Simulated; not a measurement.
# Which way does RbBr + TlCl ⇌ RbCl + TlBr run?

Plane-wave DFT with scalar-relativistic PAW potentials, cutoff 420 eV, Γ-centred meshes chosen by cell and gap, Gaussian smearing with energies taken to zero width. Every cell was relaxed (cell and atoms) in a run of its own, within the symmetry of its start. Functional: PBEsol.

Total energies hold large constants for each element; a whole number of eV per atom of each element is taken off below, which cancels in a balanced reaction.

```csv
compound,lowest structure computed,structures tried,V (Å³/atom),gap on mesh (eV),"E (eV per formula unit, common shift removed)"
RbBr,Fm-3m,2,40.18,4.22,-3.9501
TlCl,Cmcm,3,29.11,2.38,-1.3368
RbCl,Fm-3m,2,34.97,4.90,-3.6822
TlBr,Cmcm,3,32.08,2.06,-1.7076
```

Task: Work out the reaction energy at 0 K.

Result: ΔE = E(RbCl) + E(TlBr) − E(RbBr) − E(TlCl) = -0.103 eV, or -10 kJ per mole of reaction (-26 meV/atom). The right side is lower: Rb takes Cl and Tl takes Br. Pauling's electronegativities (Rb 0.82, Tl 1.62; Br 2.96, Cl 3.16) would pair Rb with Cl, the most ionic bond; the result follows that. All four are computed as solids; where they are solids at ordinary conditions entropy changes little. A lower structure that wasn't tried would shift the value, and mixed crystals may lie lower than either side. This functional puts TlCl lowest in Cmcm, which isn't its usual phase at room temperature. This functional puts TlBr lowest in Cmcm, which isn't its usual phase at room temperature.

Spin-orbit coupling is left out, which matters for the bands of heavy elements. For Tl, Pb and Bi spin-orbit coupling shifts energies too.

Timing: 4 timed runs behind this (PBEsol cell relaxation; inputs of 2 to 4 atoms) took 1.6 s to 1.7 min of wall time each, on 1 to 4 threads of Intel Xeon 6975P-C (Granite Rapids) or Intel Xeon Platinum 8259CL (Skylake/Cascade Lake), where recorded. Some hosts were shared, and the program was a development build.
